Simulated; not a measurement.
What DFT gives for Nb2CS2

```xyz
5
Lattice="1.6247 2.8140 0.0000 -1.6247 2.8140 0.0000 0.0000 -1.8760 8.4244" Properties=species:S:1:pos:R:3 pbc="T T T"
Nb    0.0000    1.8760    1.0278
Nb    0.0000    1.8760    7.3966
S     0.0000    0.0000    5.8128
S     0.0000    3.7520    2.6116
C     0.0000    0.0000    0.0000
```

Single point with PBE, no spin polarisation. Cutoff 420 eV, PAW datasets, 9×9×9 Γ-centred k mesh, cold filling (width 0.0331 eV).

Task: How is the charge shared?

Result: Bader charges in e: Nb +1.65, C -1.77, S -0.76. In the mean Nb gives up most and C takes most.

Task: Is it stable against the elements?

Result: -0.72 eV an atom against the elements' usual phases (free molecules for gases, crystals otherwise, with no correction for O₂ or N₂), so it is bound against them; other compounds may still compete. Relaxing would lower it.

Task: Metal or insulator?

Result: It is a metal, with about 1.1 states/eV a cell as the mean within 0.25 eV of the Fermi level, mostly Nb d (45 %) and S p (43 %).

Task: Describe some of the short contacts.

Result: Nb–C at 2.14 Å: least valence density 0.66 e/Å³ and ELF 0.28 there. Nb–S at 2.46 Å: least valence density 0.53 e/Å³ and ELF 0.39 there. These are pseudo-fields; inside the PAW spheres they differ from the all-electron ones.

Task: Where is the largest force?

Result: The largest is on Nb2 (and as large on other atoms): 3.69 eV/Å, components (0.00, 0.00, -3.69). It makes 119° with the line to a nearest neighbour, C5 at 2.14 Å.

Origin: a database entry at a rescaled volume. Caveats: forces this large suggest misplaced atoms in the database entry; atoms or cell far from equilibrium.

Time and hardware: the run behind this (5 atoms in its input) took 58 s of wall time on one thread (processor not recorded). The program was a development build.
